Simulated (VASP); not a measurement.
A run of VASP 6.6.1 is set up as follows.

POSCAR

```
TiS
1.0
    3.2230144121      0.0000000000      0.0000000000
   -1.6115072061      2.7912123577      0.0000000000
    0.0000000000      0.0000000000      3.1735829678
Ti S
1 1
Direct
    0.6666666667      0.3333333333      0.0000000000
    0.0000000000      0.0000000000      0.5000000000
```

The input INCAR.step1:

```
SYSTEM = TiS
PREC = Accurate
ENCUT = 400
EDIFF = 1E-8
ISMEAR = 0
SIGMA = 0.05
LREAL = .FALSE.
LASPH = .TRUE.
NELM = 100
ALGO = Normal
LWAVE = .TRUE.
LCHARG = .FALSE.
GGA = PE
```

The input INCAR.step2:

```
SYSTEM = TiS
PREC = Accurate
ENCUT = 400
EDIFF = 1E-8
ISMEAR = 0
SIGMA = 0.05
LREAL = .FALSE.
LASPH = .TRUE.
NELM = 1
ALGO = EIGENVAL
LWAVE = .FALSE.
LCHARG = .FALSE.
GGA = PE
LHFCALC = .TRUE.
AEXX = 1.0
ALDAC = 0.0
AGGAC = 0.0
ISTART = 1
PRECFOCK = Fast
```

Contents of INCAR.step3:

```
SYSTEM = TiS
PREC = Accurate
ENCUT = 400
EDIFF = 1E-8
ISMEAR = 0
SIGMA = 0.05
LREAL = .FALSE.
LASPH = .TRUE.
NELM = 1
ALGO = Exact
LWAVE = .TRUE.
LCHARG = .FALSE.
GGA = PE
NBANDS = 527
LOPTICS = .TRUE.
ISTART = 1
```

The input INCAR.step4:

```
SYSTEM = TiS
PREC = Accurate
ENCUT = 400
EDIFF = 1E-8
ISMEAR = 0
SIGMA = 0.05
LREAL = .FALSE.
LASPH = .TRUE.
NELM = 100
ALGO = ACFDT
LWAVE = .FALSE.
LCHARG = .FALSE.
GGA = PE
NBANDS = 527
ENCUTGW = 200
NOMEGA = 8
ISTART = 1
PRECFOCK = Fast
```

File KPOINTS:

```
regular mesh
0
G
  5 5 4
  0 0 0
```

Potentials or basis: VASP PAW PBE potentials, release 64 (Ti_sv_GW, S_GW).

Launch:

```bash
$ cat potpaw_PBE.64/Ti_sv_GW/POTCAR potpaw_PBE.64/S_GW/POTCAR > POTCAR
$ cp INCAR.step1 INCAR
$ mpirun -np 1 vasp_std > vasp.out
$ cp INCAR.step2 INCAR
$ mpirun -np 1 vasp_std > vasp.out
$ cp INCAR.step3 INCAR
$ mpirun -np 1 vasp_std > vasp.out
$ cp INCAR.step4 INCAR
$ mpirun -np 1 vasp_std > vasp.out
```

(1) Estimate the RPA correlation energy.

(2) Predict the RPA total energy per cell.

(3) Estimate the RPA correlation energy per cell.

(4) Estimate the band gap on the k mesh, mean-field level.

Answers

(1) -16.137 eV/atom.

(2) -62.959 eV.

(3) -32.273 eV.

(4) none (metal or under the smearing width).

Caveat: the k mesh is coarse (spacing up to 0.49 Å⁻¹), so the values aren't converged; the ground state has no gap, which makes the many-body step unreliable.

Cost: the VASP run behind this (2 atoms in its input) took 10 min of wall time on one MPI rank of Intel Xeon 6975P-C (Granite Rapids). The host was shared with other jobs.
